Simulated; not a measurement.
**Kick test of a cell of Ba2ZrO4**

It was relaxed at this level from a cell as deposited in COD.

The calculation used DFT PBE, scalar-relativistic, plane waves, PAW. Cutoff 420 eV; k points 8×8×8 on the computed 7-atom cell (Γ-centred); Gaussian smearing, width 0.02 eV; no spin polarisation.

The cell below (7 atoms, space group I4/mmm (No. 139)) is relaxed within its symmetry.

```
Ba Zr O
1.0
    -2.11103    2.11103    6.75406
     2.11103   -2.11103    6.75406
     2.11103    2.11103   -6.75406
Ba Zr O
2 1 4
Direct
  0.35270 0.35270 0.00000
  0.64730 0.64730 0.00000
  0.00000 0.00000 0.00000
  0.15755 0.15755 0.00000
  0.84245 0.84245 0.00000
  0.50000 0.00000 0.50000
  0.00000 0.50000 0.50000
```

For the test it was strained at random (σ = 1.5 % a component), the atoms were moved at random (σ = 0.05 Å), and all was relaxed again on a coarse 4×4×4 mesh (in the run’s order of axes) with 0.10 eV smearing, with no symmetry imposed.

Problem. What happens?

Solution. It returns, within 1 meV/atom of the unmoved cell on that mesh and with the same symmetry when read at 0.1 Å. No instability shows in this cell; modes of other wave vectors, which need another repeat, aren't tested.

Wall time of the runs with 7 atoms in the input, where recorded: PBE single point, 4.6 s; PBE cell relaxation (2 runs), 2.4 min each. They ran on one thread of Intel Xeon Platinum 8259CL (Skylake/Cascade Lake). Each time covers all that its run computed. The hosts were shared with other jobs. The program was a development build.
